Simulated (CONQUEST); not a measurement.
Runs of CONQUEST 1.3 on InAs. It takes space group P6_3mc (No. 186, hexagonal). Conventional cell: a = 4.311 Å, b = 4.311 Å, c = 7.089 Å, α = 90.00°, β = 90.00°, γ = 120.00°. In (site symmetry 3m) has 4 As at 2.64 to 2.65 Å as nearest neighbours. Around As (site symmetry 3m) lie 4 In at 2.64 to 2.65 Å. Measurements of this composition are mostly on another form, of space group No. 216.

```tsv
task	level	potentials or basis	k mesh	mesh quality	gap on the mesh (eV)	pressure (GPa)	V0 of scaled cells (Å³/atom)	B0 (GPa)	largest force (eV/Å)
single point	PBE	PseudoDojo NC PBE, SZP, grid cutoff 120 Ha	6 × 4 × 4	not flagged	none	4.5	-	-	(a)
single point	PBE	PseudoDojo NC PBE, SZP, grid cutoff 120 Ha	4 × 2 × 2	coarse	none	4.7	-	-	(b)
equation of state	PBEsol	PseudoDojo NC PBEsol, DZP, grid of 48 × 72 × 72 points	6 × 4 × 4	not flagged	-	-	28.46	57	-
equation of state	PBE	PseudoDojo NC PBE, DZ, grid of 48 × 72 × 72 points	6 × 4 × 4	not flagged	-	-	29.94	46	-
single point	PBE	PseudoDojo NC PBE, SZP, grid cutoff 120 Ha	8 × 5 × 5	not flagged	none	4.5	-	-	0.02
single point	PBE	PseudoDojo NC PBE, SZP, grid cutoff 120 Ha	5 × 3 × 3	not flagged	none	4.5	-	-	(c)
```

Alike in all rows: no spin polarisation; cell as given; smearing fermi-dirac 0.05 eV.

Task: Estimate the missing entries.

Result: (a) 0.03; (b) 0.07; (c) 0.04.

Caveats: some runs use coarse meshes; the basis of atomic orbitals isn't converged, which shifts pressures, moduli and gaps; the atomic basis is small (some runs); the cell was scaled at fixed shape and fractional positions, which overstates the stiffness of a crystal with free parameters, most of all of layers and chains (some runs); the DZP basis gives volumes some 2 % larger than converged bases do, and moduli off by several per cent (some runs).

A k mesh can miss the band edges, and the runs leave out spin-orbit coupling on As, In.

A gap of «none» marks a metal or a gap under the smearing width.

Wall time of the runs: PBE single point (4 runs), 65 to 89 s each on one thread of Intel Xeon Platinum 8488C (Sapphire Rapids); PBE equation of state, 7.8 min on one thread of Intel Xeon Platinum 8559C (Emerald Rapids); PBEsol equation of state, 16 min on one thread of Intel Xeon Platinum 8375C (Ice Lake). Each time covers all that its run computed. The hosts were shared with other jobs, which can slow a run.
